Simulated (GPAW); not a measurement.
# TaS2 (P-3m1) in GPAW: a series of runs

One crystal, TaS2, is run at these levels: PBE, vdW-DF; tasks: equation of state, band structure.

All numbers are computed with GPAW 26.7.0; they aren't measurements. Logs are shortened: lines on timing, memory, paths and dates and some standing lists are left out, and cuts for length are marked. The log counts tension as positive stress, the text compression.

### 1 The crystal as given

Symmetry: P-3m1, No. 164, trigonal system. The conventional cell has a = 3.350 Å, b = 3.350 Å, c = 5.860 Å, α = 90.00°, β = 90.00°, γ = 120.00°. Ta (site symmetry -3m) has 6 S at 2.43 Å as nearest neighbours. Around S (site symmetry 3m) lie 3 Ta at 2.43 Å.

### 2 Equation of state, PBE

Contents of run.py:

```python
from ase.eos import EquationOfState
from ase.io import Trajectory, read
from ase.units import GPa
from gpaw import GPAW, PW, setup_paths

setup_paths.insert(0, '.')

atoms = read('TaS2.cif')

traj = Trajectory('eos.traj', 'w')
volumes, energies = [], []
for x in [0.94, 0.96, 0.98, 1.0, 1.02, 1.04, 1.06]:
    a = atoms.copy()
    a.set_cell(atoms.cell * x**(1 / 3), scale_atoms=True)
    calc = GPAW(mode=PW(600),
                xc='PBE',
                kpts={'size': (7, 7, 4), 'gamma': True},
                occupations={'name': 'fermi-dirac', 'width': 0.05},
                setups={'S': 'jth', 'Ta': 'jth'},
                nbands=-13,
                convergence={'density': 1e-05, 'energy': 1e-05},
                maxiter=150,
                txt=f'eos-{x:.2f}.txt')
    a.calc = calc
    energies.append(a.get_potential_energy(force_consistent=True))
    volumes.append(a.get_volume())
    p = -a.get_stress()[:3].mean() / GPa
    calc.write(f'eos-{x:.2f}.gpw')
    traj.write(a)
    print(f'{x:.2f} {volumes[-1]:10.4f} A^3 {energies[-1]:14.6f} eV {p:9.3f} GPa', flush=True)

v0, e0, B = EquationOfState(volumes, energies, eos='birchmurnaghan').fit()
print(f'V0 = {v0:.4f} A^3, E0 = {e0:.6f} eV, B0 = {B / GPa:.2f} GPa')
```

Contents of TaS2.cif:

```cif
data_TaS2
_cell_length_a 3.35000000
_cell_length_b 3.35000000
_cell_length_c 5.86000000
_cell_angle_alpha 90.00000000
_cell_angle_beta 90.00000000
_cell_angle_gamma 120.00000000
_space_group_name_H-M_alt 'P-3m1'
_space_group_name_Hall '-P 3 2"'
_space_group_IT_number 164
loop_
_space_group_symop_operation_xyz
'x,y,z'
'-x,-y,-z'
'-y,x-y,z'
'y,-x+y,-z'
'-x+y,-x,z'
'x-y,x,-z'
'y,x,-z'
'-y,-x,z'
'x-y,-y,-z'
'-x+y,y,z'
'-x,-x+y,-z'
'x,x-y,z'
loop_
_atom_site_label
_atom_site_type_symbol
_atom_site_symmetry_multiplicity
_atom_site_Wyckoff_symbol
_atom_site_fract_x
_atom_site_fract_y
_atom_site_fract_z
_atom_site_occupancy
Ta1 Ta 1 a 0.0000000000 0.0000000000 0.0000000000 1
S1 S 2 d 0.6666666667 0.3333333333 0.7500000000 1
```

Potentials or basis: JTH PAW 2.0, PBE, pw.

Started as:

```bash
$ OMP_NUM_THREADS=1 python run.py
```

Standard output:

```text
__  _  _
 | _ |_)|_||  |
 |__||  | ||/\| - 26.7.0

Input parameters:
  mode=PW(ecut=600.0),
  convergence={'density': 1e-05, 'energy': 1e-05},
  kpts=MonkhorstPack(size=(7, 7, 4), gamma=True),
  maxiter=150,
  nbands=-13,
  occupations=Occupations(name='fermi-dirac', width=0.05),
  setups={'S': 'jth', 'Ta': 'jth'},
  xc=XC(name='PBE')

Diagonalizing LCAO Hamiltonian
Converting LCAO to pw mode

            S

         S

       Ta

Atoms  # Å, Bohr magnetons
|   | symbol |         x |        y |        z |    initial magnetic moments |
|---|--------|-----------|----------|----------|-----------------------------|
| 0 |     Ta |  0.000000 | 0.000000 | 0.000000 | ( 0.0000,  0.0000,  0.0000) |
| 1 |      S |  1.640807 | 0.947320 | 4.305281 | ( 0.0000,  0.0000,  0.0000) |
| 2 |      S | -0.000000 | 1.894640 | 1.435094 | ( 0.0000,  0.0000,  0.0000) |

Unit cell  # Å
| periodic |         x |        y |        z |  lengths |     angles |
|----------|-----------|----------|----------|----------|------------|
|      yes |  3.281613 | 0.000000 | 0.000000 | 3.281613 |  90.000000 |
|      yes | -1.640807 | 2.841961 | 0.000000 | 3.281613 |  90.000000 |
|      yes |  0.000000 | 0.000000 | 5.740375 | 5.740375 | 120.000000 |

Number of symmetries: 12
Symmetry operations  # r_c * U_cc + t_c -> r_c
|    | kind |            matrix            |
|----|------|------------------------------|
|  0 |  σ   |  1, 1, 0,  0,-1, 0,  0, 0, 1 |
|  1 |  S6  |  1, 1, 0, -1, 0, 0,  0, 0,-1 |
|  2 |  E   |  1, 0, 0,  0, 1, 0,  0, 0, 1 |
|  3 |  C2  |  1, 0, 0, -1,-1, 0,  0, 0,-1 |
|  4 |  C2  |  0, 1, 0,  1, 0, 0,  0, 0,-1 |
|  5 |  C3  |  0, 1, 0, -1,-1, 0,  0, 0, 1 |
|  6 |  S6  |  0,-1, 0,  1, 1, 0,  0, 0,-1 |
|  7 |  σ   |  0,-1, 0, -1, 0, 0,  0, 0, 1 |
|  8 |  σ   | -1, 0, 0,  1, 1, 0,  0, 0, 1 |
|  9 |  i   | -1, 0, 0,  0,-1, 0,  0, 0,-1 |
| 10 |  C3  | -1,-1, 0,  1, 0, 0,  0, 0, 1 |
| 11 |  C2  | -1,-1, 0,  0, 1, 0,  0, 0,-1 |

BZ-sampling:
  Number of BZ points: 196
  Number of IBZ points: 28

  Monkhorst-Pack size: [7, 7, 4]
  Monkhorst-Pack shift: [0.0, 0.0, 0.125]

K-points  # in reciprocal-cell coordinates
|     |                                coordinates |     weight |
|-----|--------------------------------------------|------------|
|   0 | (  0.00000000,   0.00000000,   0.00000000) | 0.00510204 |
|   1 | (  0.00000000,   0.00000000,   0.25000000) | 0.01020408 |
|   2 | (  0.00000000,   0.00000000,   0.50000000) | 0.00510204 |
|   3 | (  0.14285714,   0.00000000,  -0.25000000) | 0.03061224 |
|   4 | (  0.14285714,   0.00000000,   0.00000000) | 0.03061224 |
|   5 | (  0.14285714,   0.00000000,   0.25000000) | 0.03061224 |
|   6 | (  0.14285714,   0.00000000,   0.50000000) | 0.03061224 |
|   7 | (  0.28571429,  -0.14285714,   0.00000000) | 0.03061224 |
|   8 | (  0.28571429,  -0.14285714,   0.25000000) | 0.06122449 |
|   9 | (  0.28571429,  -0.14285714,   0.50000000) | 0.03061224 |
| ... |                                            |            |
|  27 | (  0.42857143,   0.42857143,   0.50000000) | 0.03061224 |

Plane wave coefficients: 1823
Cutoff: 600.0 eV

Spin-components: 1 (collinear spins)
Bands:           25
Projectors:      14
Spin-degeneracy: 2
Datatype:        complex128

Parallelization:
  kpt:    1
  domain: 1
  band:   1

Density:
  Valence electrons: 25.0
  Components: 1
  Grid points: [20 20 35]
  Charge: 0.0  # |e|

Potential:
  Grid points: [20 20 35]

species:
  Ta:
    name:    Tantalum
    Z:       73.0
    valence: 13
    core:    60
    charge:  0.0  # [|e|]
    compensation charges:
      type: sinc
      rc: 1.12  # [Å]
      lmax: 2
    cutoffs:
      filter: 1.28  # [Å]
      core: 3.50  # [Å]
    projectors
    | kind |    occ | energy [eV] | rcut [Å] |
    |------|--------|-------------|----------|
    |   5s |  2.000 |     -73.003 |    1.172 |
    |   6s |  2.000 |      -5.443 |    1.172 |
    |   5p |  6.000 |     -39.399 |    1.272 |
    |   6p |  0.000 |      -1.391 |    1.272 |
    |   5d |  3.000 |      -3.591 |    1.172 |
    |    d |        |       4.082 |    1.172 |

    Using partial waves for Ta as LCAO basis

  S:
    name:    Sulfur
    Z:       16.0
    valence: 6
    core:    10
    charge:  0.0  # [|e|]
    compensation charges:
      type: sinc
      rc: 0.74  # [Å]
      lmax: 2
    cutoffs:
      filter: 1.01  # [Å]
      core: 1.67  # [Å]
    projectors
    | kind |    occ | energy [eV] | rcut [Å] |
    |------|--------|-------------|----------|
    |   3s |  2.000 |     -17.256 |    1.007 |
    |    s |        |      54.423 |    1.007 |
    |   3p |  4.000 |      -7.009 |    1.007 |
    |    p |        |       6.803 |    1.007 |

    Using partial waves for S as LCAO basis

Reference energy: -446338.870944  # eV

eigensolver:
  PPCG
  Converge bands: occupied
  niter=2

density mixing:
  MSR1-Mixer
  Pratt-step length: 0.05
  Maximum mixing coefficient: 0.75
  Old densities: 10
  SVD Regularization: 0.005
  Good broyden scale: 1.0
  Trust region scale: 1.0
  Backstep threshold: 4.0
  History deletion threshold: 6.0
  Fourier metric: weight=20.0, sigma=0.015

occupation numbers:
  Fermi-Dirac:
    width: 0.0500  # eV

poisson solver:
  ecut: 4800.0  # eV

xc functional:
  name: PBE with 2 nearest neighbor stencil

convergence criteria:
- Maximum integral of absolute [dens]ity change: 1e-05 electrons / valence electron
- Maximum [total energy] change in last 3 cyles: 1e-05 eV / valence electron
- Maximum integral of absolute [eigenst]ate change: 4e-08 eV^2 / valence electron
maximum number of iterations: 150

SCF iterations
|iter     | |      energy | eigst |  dens |
|---------|-|-------------|-------|-------|
|iter:   1| |  -20.891112 | +0.33 |       |
|iter:   2| |  -20.871068 | -0.81 | -1.10 |
|iter:   3| |  -20.511702 | -1.24 | -1.15 |
|iter:   4| |  -20.389090 | -2.08 | -1.47 |
|iter:   5| |  -20.366791 | -2.83 | -1.74 |
|iter:   6| |  -20.365134 | -3.59 | -1.99 |
|iter:   7| |  -20.365103 | -4.83 | -3.02 |
|iter:   8| |  -20.365102c| -6.33 | -3.55 |
|iter:   9| |  -20.365102c| -7.62c| -4.29 |
|iter:  10| |  -20.365102c| -8.22c| -5.04c|

Converged in 10 steps
Energy contributions relative to reference atoms: (reference = -446338.870944)

Energy contributions:
  Kinetic:          49.930681
  Coulomb:         -47.323865
  Zero:              0.481242
  External:          0.000000
  Xc:              -23.442871
  Entropy:          -0.020577
  Spinorbit:         0.000000
  ----------------------------
  Free energy:     -20.375391
  Extrapolated:    -20.365102

dipole moment: (-11.302058, -19.575739, -39.540335)  # |e|*Ang

Fermi level: 7.658
Eigenvalues  # (at kpt = [0.000, 0.000, 0.000])
| band index |      eig [eV] | occ [0-2] |
|------------|---------------|-----------|
|          0 |       -60.930 |     2.000 |
|        ... |               |           |
|          6 |         0.266 |     2.000 |
|          7 |         3.144 |     2.000 |
|          8 |         3.144 |     2.000 |
|          9 |         6.284 |     2.000 |
|         10 |         6.901 |     2.000 |
|         11 |         6.901 |     2.000 |
[... 8 lines left out ...]
|         20 |        16.633 |     0.000 |
|         21 |        19.492 |     0.000 |
|        ... |               |           |
|         24 |        21.928 |     0.000 |

No gap
No difference between direct/indirect transitions

Stress tensor  # eV/Ang^3
|         x |         y |         z |
|-----------|-----------|-----------|
| -0.120203 |  0.000000 |  0.000000 |
|  0.000000 | -0.120203 | -0.000000 |
|  0.000000 | -0.000000 | -0.146084 |

# Writing to eos-0.94.gpw (mode='')
```

Run time: 1.8 min. Hardware: 1 thread of Intel Xeon Platinum 8488C (Sapphire Rapids), shared host; peak memory 0.3 GiB.

Results:

| Property | Result |
| --- | --- |
| Equilibrium volume | 20.27 Å³/atom (rough: see the caveat) |
| Bulk modulus at fixed shape and positions | 130 GPa (rough) |

Energy against volume, from the lowest point:
```
volume (Å³/atom)  energy (meV/atom)
          17.845             141.50
          18.225              97.34
          18.605              62.69
          18.984              36.21
          19.364              17.24
          19.744               5.07
          20.123               0.00
```

Caveat: the minimum lies near or beyond the end of the volumes run; the program truncates these outside data sets; the cell was scaled at fixed shape and fractional positions, which overstates the stiffness of a crystal with free parameters, most of all of layers and chains; this functional lacks dispersion, which binds the layers, so the pressure and a relaxed spacing across them are unreliable. The run has no spin-orbit coupling, so splittings on Ta are missing.

### 3 Equation of state, PBE

Changes to run.py since step 2:

```diff
@@ -7,3 +7,3 @@
 
-atoms = read('TaS2.cif')
+atoms = read('POSCAR')
 
@@ -18,4 +18,3 @@
                 occupations={'name': 'fermi-dirac', 'width': 0.05},
-                setups={'S': 'jth', 'Ta': 'jth'},
-                nbands=-13,
+                nbands=25,
                 convergence={'density': 1e-05, 'energy': 1e-05},
```

Contents of POSCAR:

```
TaS2
1.0
    3.3500000000      0.0000000000      0.0000000000
   -1.6750000000      2.9011851027      0.0000000000
    0.0000000000      0.0000000000      5.8600000000
Ta S
1 2
Direct
    0.0000000000      0.0000000000      0.0000000000
    0.6666666667      0.3333333333      0.7500000000
    0.3333333333      0.6666666667      0.2500000000
```

Potentials or basis: PAW data sets generated in the run's folder for this functional, pw.

Started as:

```bash
$ gpaw-setup -f PBE S Ta
$ OMP_NUM_THREADS=1 python run.py
```

It took 1.8 min on 1 thread of Intel Xeon Platinum 8488C (Sapphire Rapids), shared host; peak memory 0.26 GiB.

Results (log left out):

```
Equilibrium volume                        : 20.31 Å³/atom (rough: see the caveat)
Bulk modulus at fixed shape and positions : 123 GPa (rough)
```

Energy against volume, from the lowest point:
```csv
volume (Å³/atom),energy (meV/atom)
17.845,141.83
18.225,97.68
18.605,62.84
18.984,36.39
19.364,17.56
19.744,5.64
20.123,0.00
```

Caveat: the minimum lies near or beyond the end of the volumes run; the cell was scaled at fixed shape and fractional positions, which overstates the stiffness of a crystal with free parameters, most of all of layers and chains; this functional lacks dispersion, which binds the layers, so the pressure and a relaxed spacing across them are unreliable. The run has no spin-orbit coupling, so splittings on Ta are missing.

### 4 Band structure, vdW-DF, spin-orbit coupling, no magnetisation

Contents of run.py:

```python
import numpy as np
from ase.dft.bandgap import bandgap
from ase.io import write
from ase.spacegroup import crystal
from gpaw import GPAW, PW
from gpaw.spinorbit import soc_eigenstates

# Ta 1a
# S 2d
atoms = crystal(['Ta', 'S'],
                basis=[[0.0, 0.0, 0.0],
                       [0.6666666667, 0.3333333333, 0.75]],
                spacegroup=164, setting=1,  # P-3m1
                cellpar=[3.35, 3.35, 5.86, 90.0, 90.0, 120.0],
                primitive_cell=True)

calc = GPAW(mode=PW(600),
            xc={'name': 'vdW-DF', 'backend': 'libvdwxc'},
            kpts={'size': (7, 7, 4), 'gamma': True},
            occupations={'name': 'fermi-dirac', 'width': 0.05},
            nbands=25,
            convergence={'density': 1e-05, 'energy': 1e-05},
            maxiter=150,
            txt='gpaw.txt')
atoms.calc = calc
energy = atoms.get_potential_energy()
forces = atoms.get_forces()
calc.write('gs.gpw')
write('result.traj', atoms)
print(f'Energy: {energy:.6f} eV')
print('Forces (eV/A):')
print(forces.round(4))
print('Fermi level:', round(calc.get_fermi_level(), 4), 'eV')
print(f'Gap: {bandgap(calc)[0]:.4f} eV, direct: {bandgap(calc, direct=True)[0]:.4f} eV')

path = atoms.cell.bandpath('GMKGALHA,LM,KH', npoints=60, eps=1e-4)
bs_calc = calc.fixed_density(kpts=path, symmetry='off', nbands=39,
                             convergence={'bands': 'CBM+6.0', 'eigenstates': 1e-6}, txt='bands.txt')
bs = bs_calc.band_structure()
bs.write('bs.json')
print(f'Gap on the path: {bandgap(bs_calc)[0]:.4f} eV')

soc = soc_eigenstates(bs_calc, theta=0, phi=0)
np.savetxt('soc_bands.dat', soc.eigenvalues(), fmt='%.4f')
mesh = soc_eigenstates('gs.gpw', theta=0, phi=0)
np.savetxt('soc_mesh.dat', mesh.eigenvalues(), fmt='%.4f')
print('Fermi level with spin-orbit coupling:', round(mesh.fermi_level, 4), 'eV')
```

Potentials or basis: GPAW PAW data sets (gpaw-data 1.2.1), pw.

Started as:

```bash
$ OMP_NUM_THREADS=1 python run.py
```

gpaw.txt:

```text
__  _  _
 | _ |_)|_||  |
 |__||  | ||/\| - 26.7.0

Input parameters:
  mode=PW(ecut=600.0),
  convergence={'density': 1e-05, 'energy': 1e-05},
  kpts=MonkhorstPack(size=(7, 7, 4), gamma=True),
  maxiter=150,
  nbands=25,
  occupations=Occupations(name='fermi-dirac', width=0.05),
  xc=XC(name='vdW-DF', backend='libvdwxc')

Diagonalizing LCAO Hamiltonian
Converting LCAO to pw mode

            S

         S

       Ta

Atoms  # Å, Bohr magnetons
|   | symbol |         x |        y |        z |    initial magnetic moments |
|---|--------|-----------|----------|----------|-----------------------------|
| 0 |     Ta |  0.000000 | 0.000000 | 0.000000 | ( 0.0000,  0.0000,  0.0000) |
| 1 |      S |  1.675000 | 0.967062 | 4.395000 | ( 0.0000,  0.0000,  0.0000) |
| 2 |      S | -0.000000 | 1.934123 | 1.465000 | ( 0.0000,  0.0000,  0.0000) |

Unit cell  # Å
| periodic |         x |        y |        z |  lengths |     angles |
|----------|-----------|----------|----------|----------|------------|
|      yes |  3.350000 | 0.000000 | 0.000000 | 3.350000 |  90.000000 |
|      yes | -1.675000 | 2.901185 | 0.000000 | 3.350000 |  90.000000 |
|      yes |  0.000000 | 0.000000 | 5.860000 | 5.860000 | 120.000000 |

Number of symmetries: 12
Symmetry operations  # r_c * U_cc + t_c -> r_c
|    | kind |            matrix            |
|----|------|------------------------------|
|  0 |  σ   |  1, 1, 0,  0,-1, 0,  0, 0, 1 |
|  1 |  S6  |  1, 1, 0, -1, 0, 0,  0, 0,-1 |
|  2 |  E   |  1, 0, 0,  0, 1, 0,  0, 0, 1 |
|  3 |  C2  |  1, 0, 0, -1,-1, 0,  0, 0,-1 |
[... 131 lines left out ...]
xc functional:
  name: vdW-DF with libvdwxc
  Mode: serial
  Semilocal: GGA_X_PBE_R+LDA_C_PW with 2 nearest neighbor stencil
  Local blocksize: 40 x 40 x 70
  PAW datasets: revPBE

convergence criteria:
- Maximum integral of absolute [dens]ity change: 1e-05 electrons / valence electron
- Maximum [total energy] change in last 3 cyles: 1e-05 eV / valence electron
- Maximum integral of absolute [eigenst]ate change: 4e-08 eV^2 / valence electron
maximum number of iterations: 150

SCF iterations
|iter     | |      energy | eigst |  dens |
|---------|-|-------------|-------|-------|
|iter:   1| | -136.562884 | +0.20 |       |
|iter:   2| | -136.436068 | -1.75 | -1.08 |
|iter:   3| | -136.008058 | -1.55 | -1.13 |
|iter:   4| | -136.011616 | -2.67 | -1.61 |
|iter:   5| | -136.013904 | -3.39 | -1.87 |
|iter:   6| | -136.014086 | -3.52 | -2.07 |
|iter:   7| | -136.014148c| -5.13 | -3.08 |
|iter:   8| | -136.014153c| -6.40 | -3.64 |
|iter:   9| | -136.014154c| -7.69c| -4.35 |
|iter:  10| | -136.014154c| -7.96c| -5.09c|

Converged in 10 steps
Energy contributions relative to reference atoms: (reference = -445902.528631)

Energy contributions:
  Kinetic:          45.313685
  Coulomb:         -43.982689
  Zero:             -0.294193
  External:          0.000000
  Xc:             -137.039890
  Entropy:          -0.022132
  Spinorbit:         0.000000
  ----------------------------
  Free energy:    -136.025220
  Extrapolated:   -136.014154

dipole moment: (-5.991663, -10.377865, -20.961878)  # |e|*Ang

Fermi level: 8.123
Eigenvalues  # (at kpt = [0.000, 0.000, 0.000])
| band index |      eig [eV] | occ [0-2] |
|------------|---------------|-----------|
|          0 |       -60.796 |     2.000 |
|        ... |               |           |
|          6 |         1.187 |     2.000 |
|          7 |         3.818 |     2.000 |
|          8 |         3.818 |     2.000 |
|          9 |         6.681 |     2.000 |
|         10 |         7.215 |     2.000 |
|         11 |         7.215 |     2.000 |
[... 8 lines left out ...]
|         20 |        17.094 |     0.000 |
|         21 |        19.715 |     0.000 |
|        ... |               |           |
|         24 |        21.922 |     0.000 |

No gap
No difference between direct/indirect transitions

Forces  # eV/Ang
|        x |       y |        z |
|----------|---------|----------|
|  0.00000 | 0.00000 |  0.00000 |  # Ta   0
| -0.00000 | 0.00000 | -1.70822 |  # S    1
|  0.00000 | 0.00000 |  1.70822 |  # S    2

# Writing to gs.gpw (mode='')
```

bands.txt:

```text
Diagonalizing LCAO Hamiltonian
Converting LCAO to pw mode
convergence criteria:
- Maximum integral of absolute [eigenst]ate change: 1e-06 eV^2 / valence electron
maximum number of iterations: 150

SCF iterations
|iter     | |      energy | eigst |  dens |
|---------|-|-------------|-------|-------|
[... 66 lines left out ...]
         [0.5       , 0.        , 0.25      ],
         [0.5       , 0.        , 0.125     ],
         [0.5       , 0.        , 0.        ],
         [0.33333333, 0.33333333, 0.        ],
         [0.33333333, 0.33333333, 0.125     ],
         [0.33333333, 0.33333333, 0.25      ],
         [0.33333333, 0.33333333, 0.375     ],
         [0.33333333, 0.33333333, 0.5       ]])),
  maxiter=150,
  nbands=39,
  occupations=Occupations(name='fermi-dirac', width=0.05),
  symmetry=Symmetry(point_group=False, time_reversal=False),
  xc=XC(name='vdW-DF', backend='libvdwxc')
```

Wall time 84 s (1 thread of AMD EPYC 7R13 (Zen 3), shared host); peak memory 0.35 GiB.

What came out:

```yaml
Free_energy: -136.0252 eV
Largest_force: 1.708 eV/Å
Band_gap_along_the_path: none (metal or under the smearing width)
```

Forces in eV/Å, atoms in the order of the input:
```
Ta   0.000  0.000  0.000
S    0.000  0.000 -1.708
S    0.000  0.000  1.708
```

Levels at the corners of the path, in eV from the Fermi level:
```tsv
point	band 21	band 22	band 23	band 24	band 25	band 26	band 27	band 28
Γ	-0.95	-0.95	-0.80	-0.80	-0.12	-0.12	0.00	0.00
M	-3.47	-3.47	-2.28	-2.28	-0.79	-0.79	2.26	2.26
K	-3.77	-3.77	-3.14	-3.14	1.13	1.13	1.89	1.89
Γ	-0.95	-0.95	-0.80	-0.80	-0.12	-0.12	0.00	0.00
A	-1.10	-1.10	-0.94	-0.94	-0.06	-0.06	-0.03	-0.03
L	-2.36	-2.36	-1.94	-1.94	-1.22	-1.22	2.25	2.25
H	-3.59	-3.59	-3.58	-3.58	1.17	1.17	1.28	1.28
A	-1.10	-1.10	-0.94	-0.94	-0.06	-0.06	-0.03	-0.03
L	-2.36	-2.36	-1.94	-1.94	-1.22	-1.22	2.25	2.25
M	-3.47	-3.47	-2.28	-2.28	-0.79	-0.79	2.26	2.26
K	-3.77	-3.77	-3.14	-3.14	1.13	1.13	1.89	1.89
H	-3.59	-3.59	-3.58	-3.58	1.17	1.17	1.28	1.28
```

Caveat: spin-orbit coupling was added after a scalar SCF, so levels and gaps hold it while energy, forces, pressure and moments don't; this program's spin-orbit splittings come out too wide for heavy elements; the PAW data sets were made with another functional, which shifts forces and pressure a little.

(Part 1 of 2 ends here.)
